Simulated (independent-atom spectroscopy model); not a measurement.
**Electron-excited X-ray lines of KEuS₂**

Material: KEuS₂, density 4.006 g/cm³ (from a cell in the Crystallography Open Database). Calculated thin-foil intensities (RBEB ionisation, xraylib yields and rates) for an ideal detector. Only a fixed set of main lines is modelled (Kα, Kβ; from Sc Lℓ, Lη, Lα, Lβ1-4,6,15, Lγ1-3; from Gd Mα and Mβ, which are rough), and Siegbahn partners within 80 eV are merged at their weighted mean. Lines under 0.5 % are left out.

Conditions: 120 keV beam, spectrum up to 10 keV.

Peaks as energy (keV) (assignment, relative intensity): 2.307 (S Kα1,2, 100.0), 2.464 (S Kβ1,3, 6.2), 3.313 (K Kα1,2, 52.5), 3.590 (K Kβ1,3, 6.1), 5.177 (Eu Lℓ, 2.0), 5.817 (Eu Lη, 0.58), 5.843 (Eu Lα1,2, 48.5), 6.438 (Eu Lβ4, 3.2), 6.457 (Eu Lβ1, 21.4), 6.571 (Eu Lβ3, 4.6), 6.844 (Eu Lβ2,15, 8.1), 7.484 (Eu Lγ1, 3.7), 7.784 (Eu Lγ2,3, 1.9).
